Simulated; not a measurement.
Contact densities of CuI against volume

```xyz
4
Lattice="4.3100 0.0000 0.0000 -2.1550 3.7326 0.0000 0.0000 0.0000 7.0900" Properties=species:S:1:pos:R:3 pbc="T T T"
Cu    0.0000    2.4884    0.0000
Cu    2.1550    1.2442    3.5450
I     0.0000    2.4884    2.7296
I     2.1550    1.2442    6.2747
```

Atoms are numbered in the order listed.

The geometry is COD entry 9008867, unchecked; take it as a test cell.

Spin–orbit coupling is left out, though it moves levels of the heavy atoms by tenths of an eV or more.

These are results of DFT, LDA, all-electron PAW with datasets made for the crystal, scalar-relativistic, not measurements.

Numerical set-up: a Γ-centred 10×10×5 k mesh, Fermi–Dirac smearing of 0.05 eV, cutoff 220 eV (chosen by the program for this cell), no spin polarisation.

The contact density is the mean electron density over the nuclear volume; its changes set Mössbauer isomer shifts. Changes below are taken from the unscaled cell, where it is 146831 e/Å³ at Cu1, 1.59742e+06 e/Å³ at I3.

| V/V(cell) | P (GPa) | Δρ(0) Cu1 (e/Å³) | Δρ(0) I3 (e/Å³) | Vzz Cu1 (10²¹ V/m²) | Vzz I3 (10²¹ V/m²) |
| --- | --- | --- | --- | --- | --- |
| 0.9400 | -2.8 | ? | -3.26 | 0.81 | -2.43 |
| 0.9600 | -3.7 | 1.52 | -2.11 | 0.78 | -2.61 |
| 0.9800 | -4.4 | 0.75 | -1.03 | 0.76 | ? |
| 0.9900 | -4.7 | 0.37 | -0.50 | 0.74 | -2.87 |
| 1.0000 | -5.0 | 0.00 | 0.00 | 0.73 | -2.95 |
| 1.0100 | -5.2 | -0.36 | 0.49 | 0.72 | -3.03 |
| 1.0200 | -5.5 | -0.72 | 0.97 | 0.71 | -3.11 |
| 1.0400 | -5.9 | ? | 1.88 | 0.68 | -3.26 |
| 1.0600 | -6.3 | -2.07 | 2.76 | 0.66 | -3.41 |

Question: What belongs in the row "0.9800", column "Vzz I3 (10²¹ V/m²)"?

Answer: -2.79.

Question: Fill in "Δρ(0) Cu1 (e/Å³)" for the row "0.9400".

Answer: 2.33.

Question: What belongs in the row "1.0400", column "Δρ(0) Cu1 (e/Å³)"?

Answer: -1.41.

The datasets are made afresh for each cell, so very small changes are uncertain. Scalar relativity leaves out the p1/2 density at heavy nuclei.

Time and hardware: 9 timed runs behind this (inputs of 4 atoms) needed 21 to 74 s of wall time each (median 29 s), on one thread of Arm Neoverse V2. Launch command: `dft run input.yaml --threads 1 --pin off --max-ram 4096MiB --backend cpu --events-out ev --progress --plain --runs-dir out`. The hosts were shared with other jobs. The program was a development build.
